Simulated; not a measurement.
YbAl3:

```
Yb Al
1.0
     4.29210    0.00000    0.00000
     0.00000    4.29210    0.00000
     0.00000    0.00000    4.29210
Yb Al
1 3
Direct
  0.00000 0.00000 0.00000
  0.50000 0.00000 0.50000
  0.50000 0.50000 0.00000
  0.00000 0.50000 0.50000
```

The cell comes from a database or a generator and needn't be the stable form of this composition.

Base run:

```yaml
Program: an electronic-structure code
Functional: BLYP
Potentials_or_basis: built-in PAW
Cutoff: 420 eV
Density_cutoff: 1680 eV
k_mesh: 6 × 6 × 6
Occupations: fermi-dirac, width 0.05 eV
Spin: collinear spin, ferromagnetic start
Starting_moments: "[1.0, 0.0, 0.0, 0.0] μB"
```

Its results: band gap on the k mesh none (metal or under the smearing width); pressure 0.5 GPa; net moment 0.00 μB per cell.

**Question.** The run is repeated on the same cell with these changes: functional from BLYP to PBEsol. What comes out?

**Answer.** Band gap on the k mesh none (metal or under the smearing width); pressure -5.0 GPa; net moment 0.00 μB per cell.

PBEsol binds more tightly than BLYP, so the same cell stands under less pressure.

Caveats: spin-orbit coupling is left out, which moves the levels of the heavy elements; without U or exact exchange the f levels are misplaced, which can close gaps and shift moments and volumes; the PAW data sets come from PBE, with cores solved anew for the run's functional, which leaves a small shift of forces and pressure; the potentials were made for another functional, which shifts forces and pressure (some runs).

Not every run made on this cell is shown here.

Wall time of the runs with 4 atoms in the input: BLYP band structure, 3.6 s on 2 threads of AMD EPYC 9R45 (Zen 5); PBEsol band structure, 10 s on 2 threads of Arm Neoverse V2. Launch command: `dft run input.yaml --threads 2 --pin off --max-ram 5632MiB --backend cpu --events-out ev --progress --plain --runs-dir out`. Each time covers all that its run computed. The hosts were shared, and the program was a development build.
